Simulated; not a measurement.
Trial structures of RbGeBr3

RbGeBr3 was placed in 3 structures, taken from a database of computed structures, borrowed from other compounds or built from prototypes, and relaxed with PBEsol and then r2SCAN+rVV10 in a PAW code, symmetry kept. Energies are static, from a final single point; gaps are the least over its mesh and special points. Computed values for non-magnetic cells; some structures come from databases, others from prototypes and may be hypothetical.

| start | ends in | volume (Å³/atom) | energy, r2SCAN+rVV10 (meV/atom) | gap, r2SCAN+rVV10 (eV) | shaken (PBEsol) |
| --- | --- | --- | --- | --- | --- |
| NaNbO3 type (No. 148) | R-3 | 36.92 | 54 | 3.54 | not tested |
| database cell P2_1/m (10 atoms) | P2_1/m | 33.79 | 0 | 3.42 | not tested |
| NaNbO3 type (No. 161) | R3c | 33.57 | 13 | 1.33 | not tested |

Energies count from the lowest cell; the last column tells what a randomly displaced small cell does when relaxed without symmetry, which tests only the distortions that fit it.

Of the symmetric cells the lowest is the one started from database cell P2_1/m (10 atoms), which ends in P2_1/m (No. 11), 13 meV an atom below the next (NaNbO3 type (No. 161)). PBEsol's relaxations put the cell from NaNbO3 type (No. 161) lowest instead. Other structures, not tried here, could lie lower.

The cells in order of energy (the first three):
- database cell P2_1/m (10 atoms): P2_1/m, 33.79 Å³ an atom. Rb is surrounded by 9 Br at 3.48–3.85 Å; Ge is surrounded by 3 Br at 2.48–2.49 Å; Br is surrounded by 1 Ge at 2.49 Å and 3 Rb at 3.48–3.85 Å; Br is surrounded by 1 Ge at 2.48 Å and 3 Rb at 3.48–3.55 Å.
- NaNbO3 type (No. 161): R3c, 33.57 Å³ an atom. Around Rb lie 9 Br at 3.52–3.95 Å; around Ge lie 6 Br at 2.57–3.01 Å; around Br lie 2 Ge at 2.57–3.01 Å and 3 Rb at 3.52–3.95 Å.
- NaNbO3 type (No. 148): R-3, 36.92 Å³ an atom. Rb is surrounded by 6 Br at 3.47–3.50 Å; Ge is surrounded by 3 Br at 2.53 Å; Br is surrounded by 1 Ge at 2.53 Å and 2 Rb at 3.47–3.50 Å.

The lowest symmetric cell:
```yaml
crystal:
  lattice:
    - [6.06958, 0.00000, 0.04157]
    - [0.00000, 7.33623, 0.00000]
    - [-2.14052, 0.00000, 7.57351]
  atoms:
    - { symbol: Rb, position: [0.31644, 0.75000, 0.70880] }
    - { symbol: Rb, position: [0.68356, 0.25000, 0.29120] }
    - { symbol: Ge, position: [0.06474, 0.75000, 0.10803] }
    - { symbol: Ge, position: [0.93526, 0.25000, 0.89197] }
    - { symbol: Br, position: [0.66679, 0.75000, 0.13768] }
    - { symbol: Br, position: [0.33321, 0.25000, 0.86232] }
    - { symbol: Br, position: [0.80503, 0.50271, 0.67892] }
    - { symbol: Br, position: [0.19497, 0.00271, 0.32108] }
    - { symbol: Br, position: [0.80503, 0.99729, 0.67892] }
    - { symbol: Br, position: [0.19497, 0.49729, 0.32108] }
```

The runs are scalar-relativistic, without spin-orbit coupling.

Wall time of the runs with 10 atoms in the input: r2SCAN+rVV10 single point (3 runs), 39 to 53 s each; PBEsol relaxation (3 runs), 70 s to 1.8 min each; r2SCAN+rVV10 relaxation (3 runs), 2.6 to 4.4 min each. They ran on 4 threads of Arm Neoverse V1 or Intel Xeon Platinum 8259CL (Skylake/Cascade Lake). Launch command: `dft run input.yaml --threads 4 --pin off --max-ram 4608MiB --backend cpu --events-out ev --progress --plain --runs-dir out`. The times give a sense of scale, and aren't a controlled comparison. The hosts were shared, so the times are rough. The program was a development build.
